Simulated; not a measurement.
# SrAs2Ru2 (I4/mmm): notebook, part 2 of 2

The steps go on from the part before.

## (3) Relaxation of cell and atoms, r2SCAN+D4

File input.yaml:

```yaml
crystal:
  lattice:
    - [-2.0874049957, 2.0874049957, 5.7004824007]
    - [2.0874049957, -2.0874049957, 5.7004824007]
    - [2.0874049957, 2.0874049957, -5.7004824007]
  atoms:
    - { symbol: Ru, position: [0.75, 0.25, 0.5] }
    - { symbol: Ru, position: [0.25, 0.75, 0.5] }
    - { symbol: Sr, position: [0.0, 0.0, 0.0] }
    - { symbol: As, position: [0.35677798, 0.35677798, 0.0] }
    - { symbol: As, position: [0.64322202, 0.64322202, 0.0] }
hamiltonian:
  xc: r2scan
  pseudopotentials: { kind: paw }
  dispersion: d4
kpoints:
  mp_grid: { grid: [9, 9, 9] }
scf:
  occupations: { method: fermi_dirac, width: 0.05 }
output:
  forces: true
  stress: true
  eigenvalues: true
relax:
  f_tol: 0.01
  max_steps: 40
  cell: { stress_tol: 0.05 }
```

Potentials or basis: built-in PAW.

Run with:

```
$ dft run input.yaml --threads 2 --pin off --max-ram 5632MiB --backend cpu --events-out ev --progress --plain --runs-dir out
```

The log of the run:

```text
Warning: RAYON_NUM_THREADS=2 ignored (pool sized by the plan → 2); use --threads N
basis.fft_grid_basis auto: the FFT boxes are laid along the combinations [[1, 0, 1], [0, 1, 1], [0, 0, 1]] of the cell's own vectors, 4.175, 4.175 and 6.420 Å long. The dense box has 32×32×48 points. Along the cell's own vectors, as sized, it would have 48×48×48, 2.25 times as many. Of the 16 symmetry operations that the crystal satisfies within crystal.symmetry.tolerance (time reversal apart; of a slab, those that keep its plane) the dense box along the cell's own vectors carries 16, and the one as laid loses 12 of those. basis.fft_grid_basis: typed keeps the cell's own vectors: state it where this run's energies or levels are differenced outside the engine with another run's, or held beside a run that keeps those vectors.
Engine: dft, x86_64-unknown-linux-gnu
Pseudopotentials: kind: paw
Pseudopotential: Ru, paw, valence charge 16, recommended cutoff 500 eV (meta_gga), Ru.paw
Pseudopotential: Sr, paw, valence charge 10, recommended cutoff 500 eV (meta_gga), Sr.paw
Pseudopotential: As, paw, valence charge 15, recommended cutoff 500 eV (meta_gga), As.paw
Functional definition: r2SCAN
  parameter k0 = 0.174
  parameter k1 = 0.065
  parameter a1 = 4.9479
  exchange = r2scan_x(k0 = k0, k1 = k1, a1 = a1)
  correlation = r2scan_c
Crystal: 5 atoms, lattice volume = 99.354 Å³
Basis set: ecut = 500 eV, 2509 PW (Γ), FFT grids on a1+a3, a2+a3, a3, exchange–correlation on 128×128×192 points (64 copies of the dense FFT grid, shifted against one another)
Bands: 44, of which v1, the nominal top of the filled ones, is band 36 counted from 1 (35 counted from 0)
Symmetry: 16 space group operations
Space group: I4/mmm (ITA 139), of the structure as read, at distance tolerance 4.6e-5 Å
k-points: 75 of 729
Non-local potential: Ru, projectors of the file, l = 0: 3, l = 1: 2, l = 2: 2, l = 3: 1
Non-local potential: Sr, projectors of the file, l = 0: 3, l = 1: 2, l = 2: 2
Non-local potential: As, projectors of the file, l = 0: 2, l = 1: 2, l = 2: 3, l = 3: 1
PAW form: soft (Blöchl's): semilocal exchange-correlation on the pseudo side does not see the compensation charge
PAW frozen core: Ru, regenerated for the run's functional (the file was generated under x = pbe(κ = 0.804, μ = 0.2195149727645171), c = pbe(β = 0.06672455060314922))
PAW frozen core: Sr, regenerated for the run's functional (the file was generated under x = pbe(κ = 0.804, μ = 0.2195149727645171), c = pbe(β = 0.06672455060314922))
PAW frozen core: As, regenerated for the run's functional (the file was generated under x = pbe(κ = 0.804, μ = 0.2195149727645171), c = pbe(β = 0.06672455060314922))
PAW one-centre angular grid: Ru, 590 points (default); XC on 160 Gauss nodes
PAW one-centre angular grid: Sr, 302 points (default); XC on 160 Gauss nodes
PAW one-centre angular grid: As, 590 points (default); XC on 160 Gauss nodes
Initial density: superposition of atomic densities (neutral atoms: chi_scale 0, normalization atom), corrected by the library's trained network
Initial wavefunctions: pseudopotential atomic-orbital guess
Functional: x = r2scan, c = r2scan; τ floored in thin density (d = 2e-4 eV/Å³)
SCF iter   1: F=—  HF=-25070.144191 eV  |F-HF|=—  |Δ(HF+E_count)|=         —  Δρ=6.90e-3  dr2=1.06e-1  dr2_τ=2.94e-2  ethr=1.77e-3  ⟨swp⟩=7.7  Hψ=14289  notcnv=0  defer=14
preconditioner: auto → Kerker (q_TF=auto, 2.586 Å⁻¹)  [metal: Δε(μ)=0.032 eV  Ē_g=10.021 eV  σ=0.050 eV  W_gap=0.16  n_scr=32 (ndim 8)  ℏωp=21.7 eV  f_vac=0.001  D(μ)=1.60/eV (n_scr^D=10)]
SCF iter   2: F=—  HF=-25070.200927 eV  |F-HF|=—  |Δ(HF+E_count)|=   5.67e-2  Δρ=4.15e-3  dr2=3.24e-2  dr2_τ=1.31e-3  ethr=1.47e-4  ⟨swp⟩=3.0  Hψ=5672  notcnv=0  defer=137
SCF iter   3: F=—  HF=-25070.198055 eV  |F-HF|=—  |Δ(HF+E_count)|=   2.87e-3  Δρ=1.80e-3  dr2=1.40e-2  dr2_τ=2.86e-4  ethr=4.50e-5  ⟨swp⟩=2.2  Hψ=3512  notcnv=0  defer=137
SCF iter   4: F=—  HF=-25070.195232 eV  |F-HF|=—  |Δ(HF+E_count)|=   2.82e-3  Δρ=8.42e-4  dr2=1.30e-3  dr2_τ=2.33e-5  ethr=1.94e-5  ⟨swp⟩=2.5  Hψ=4491  notcnv=0  defer=137
SCF iter   5: F=—  HF=-25070.195056 eV  |F-HF|=—  |Δ(HF+E_count)|=   1.75e-4  Δρ=3.98e-4  dr2=2.63e-4  dr2_τ=2.00e-5  ethr=1.81e-6  ⟨swp⟩=2.0  Hψ=5181  notcnv=0  defer=137
[... 69 lines left out ...]
SCF converged after 7 iterations
Free energy (F): -25070.199956 eV
Harris-Foulkes:  -25070.199956 eV  (|F-HF|=7.28e-12)
Internal energy: -25070.187269 eV  (E = F + TS)
E sigma→0 (E₀):  -25070.193613 eV
Entropy (-TS):   -0.012687 eV (-2.537 meV/atom)
Fermi energy:    14.293647 eV
--- Per-component energies (eV) ---
  E_band       = -832.979776
  E_kinetic    = 1490.698753
  E_local      = -8588.881628  (includes V_loc(G=0)·N_el)
  E_nonlocal   = -445.886991
  E_hartree    = 3802.888618
  E_xc         = -682.943770
  E_vxc        = -884.286246  (∫ρ·V_xc dr)
  E_paw        = -13374.355111  (= ΣΔE_a)
  E_vpaw       = -66.767189  (= ΣTr[D̂ρ^β])
  E_aug_tail   = 0.000169  (compensation charges beyond the density's cutoff)
  E_vtau       = 56.366066  (kinetic-family band-sum trace: ∫τ·v_τ [+ j·A + Jᵃ·Aᵃ] dr)
  E_ewald      = -7267.368033
  E_disp       = -0.656512  (pairwise vdW)
  E_core_change = -3.682763  (= ΣΔE_core)
  E_smearing   = -0.012687  (= −TS)
  E_closure    = 0.000000  (closes the sum)
  Σ components = -25070.199956   (vs F -25070.199956, Δ=0.00e0)
--- Forces (eV/Å), atoms counted from 1 ---
  atom   1  Ru     0.00000000    -0.00000000     0.00000000
  atom   2  Ru     0.00000000     0.00000000     0.00000000
  atom   3  Sr    -0.00000000     0.00000000     0.00000000
  atom   4  As     0.00000000    -0.00000000    -0.00007209
  atom   5  As     0.00000000     0.00000000     0.00007209
  max |Σ_I F_I| component: 4.34e-19 eV/Å
--- Stress (GPa, compression-positive) ---
       -0.003667      -0.000000      -0.000000
       -0.000000      -0.003667       0.000000
        0.000000       0.000000      -0.006898
  P = ⅓ Tr σ = -0.0047 GPa (-0.047 kbar)
--- Band table (eV; the first three rows and the last of 75) ---
  k-point 0: bands = ["-60.1809", "-60.1372", "-29.6505", "-29.6505", "-29.4136", "-29.4136", "-29.3618", "-29.3057", "-22.6705", "-22.3179", "-22.3177", "-22.3177", "-22.3110", "-22.3110", "-22.3080", "-22.3065", "-22.2976", "-22.2935", "-22.2911", "-4.0852", "-4.0852", "-4.0525", "1.0377", "2.6175", "7.9897", "9.3269", "9.3269", "9.7634", "10.2816", "11.0209", "11.0209", "13.0665", "13.3357", "13.9304", "14.1245", "14.1245", "15.3662", "15.5333", "16.8296", "17.2274", "17.2274", "19.0514", "19.2610", "19.5371"]
  k-point 1: bands = ["-60.1783", "-60.1398", "-29.6545", "-29.6204", "-29.4457", "-29.4108", "-29.3581", "-29.3085", "-22.6689", "-22.3184", "-22.3182", "-22.3179", "-22.3136", "-22.3123", "-22.3065", "-22.3058", "-22.2979", "-22.2932", "-22.2911", "-4.1124", "-4.1009", "-4.0454", "1.2038", "2.6396", "8.1900", "9.0649", "9.4534", "9.8353", "10.4967", "10.6467", "11.1111", "12.9730", "13.3123", "13.6403", "13.7857", "13.8587", "15.1785", "15.6539", "16.2714", "17.4511", "17.8051", "18.8458", "19.4320", "19.5486"]
  k-point 2: bands = ["-60.1718", "-60.1461", "-29.6644", "-29.5439", "-29.5265", "-29.4038", "-29.3485", "-29.3156", "-22.6651", "-22.3205", "-22.3196", "-22.3179", "-22.3174", "-22.3151", "-22.3071", "-22.3030", "-22.2985", "-22.2921", "-22.2910", "-4.1675", "-4.1406", "-4.0289", "1.6014", "2.7016", "8.2921", "9.0827", "9.7385", "9.7758", "10.0833", "10.9422", "11.2636", "12.6706", "13.0092", "13.1191", "13.2874", "13.3458", "14.8619", "15.6878", "15.8057", "17.6759", "18.1846", "18.8951", "18.9887", "19.6655"]
  k-point 74: bands = ["-60.1796", "-60.1385", "-29.6441", "-29.6435", "-29.4215", "-29.4209", "-29.3601", "-29.3071", "-22.6691", "-22.3160", "-22.3159", "-22.3150", "-22.3147", "-22.3138", "-22.3089", "-22.3071", "-22.2975", "-22.2932", "-22.2913", "-4.1072", "-4.0811", "-4.0808", "1.7134", "1.9753", "8.1786", "9.2239", "9.3341", "9.9122", "10.3974", "10.6425", "10.7671", "12.5584", "13.7783", "13.8036", "14.1986", "15.1372", "15.1887", "15.6143", "16.9890", "17.7447", "18.1618", "18.3044", "18.8377", "19.1516"]
--- Relaxed structure (5 steps of the walk, 5 accepted, 1 SCFs on fresh bases) ---
  F+E_penalty+E_count = -25070.19995589 eV   max|allowed force component| = 7.209e-5 eV/Å   (the final SCF, on the basis selected at the relaxed cell)
  cell:  # Å, volume = 97.9548 Å³
    - [-2.081555499282962, 2.081555499282962, 5.651840432029287]
    - [2.081555499282962, -2.081555499282962, 5.651840432029287]
    - [2.081555499282962, 2.081555499282962, -5.651840432029287]
  atoms:
    - { symbol: Ru, position: [0.75, 0.25, 0.5] }
    - { symbol: Ru, position: [0.25, 0.75, 0.5] }
    - { symbol: Sr, position: [5.991136544707092e-20, 5.991136544707092e-20, 6.730609781029365e-36] }
    - { symbol: As, position: [0.35760810207804916, 0.35760810207804916, -1.2920237336544012e-35] }
    - { symbol: As, position: [0.6423918979219507, 0.6423918979219507, 9.362633873676514e-36] }
```

Wall time 80 s (2 threads of Intel Xeon Platinum 8488C (Sapphire Rapids), shared host); peak memory 0.85 GiB.

What came out:

```yaml
Free_energy: -25070.2000 eV
Relaxed_volume: 19.59 Å³/atom
Relaxed_cell: a = 6.373 Å, b = 6.373 Å, c = 6.373 Å, α = 141.87°, β = 141.87°, γ = 55.03°
Space_group_after_relaxing_to_0.05_Å: I4/mmm (No. 139)
Energy_gained_by_relaxing: 1.0 meV/atom
Ionic_steps: 6
Pressure_after_relaxing: 0.0 GPa
Band_gap_on_the_k_mesh: none (metal or under the smearing width)
```

The path:
| step | energy change (eV) | largest force (eV/Å) | volume (Å³) |
| --- | --- | --- | --- |
| 1 | 0.0000 | 0.0371 | 99.35 |
| 2 | -0.0032 | 0.0723 | 97.33 |
| 3 | -0.0052 | 0.0136 | 98.07 |
| 4 | -0.0053 | 0.0036 | 98.02 |
| 5 | -0.0053 | 0.0000 | 97.95 |
| 6 | -0.0049 | 0.0001 | 97.95 |

Final structure:
```yaml
crystal:
  lattice:
    - [-2.08156, 2.08156, 5.65184]
    - [2.08156, -2.08156, 5.65184]
    - [2.08156, 2.08156, -5.65184]
  atoms:
    - { symbol: Ru, position: [0.75000, 0.25000, 0.50000] }
    - { symbol: Ru, position: [0.25000, 0.75000, 0.50000] }
    - { symbol: Sr, position: [0.00000, 0.00000, 0.00000] }
    - { symbol: As, position: [0.35761, 0.35761, 0.00000] }
    - { symbol: As, position: [0.64239, 0.64239, 0.00000] }
```

Caveat: the plane-wave basis is chosen anew once the cell has moved, so the energies of steps on either side of that aren't comparable; pairwise dispersion overbinds metals, which lowers pressure and volume; the PAW data sets come from PBE, with cores solved anew for the run's functional, which leaves a small shift of forces and pressure.
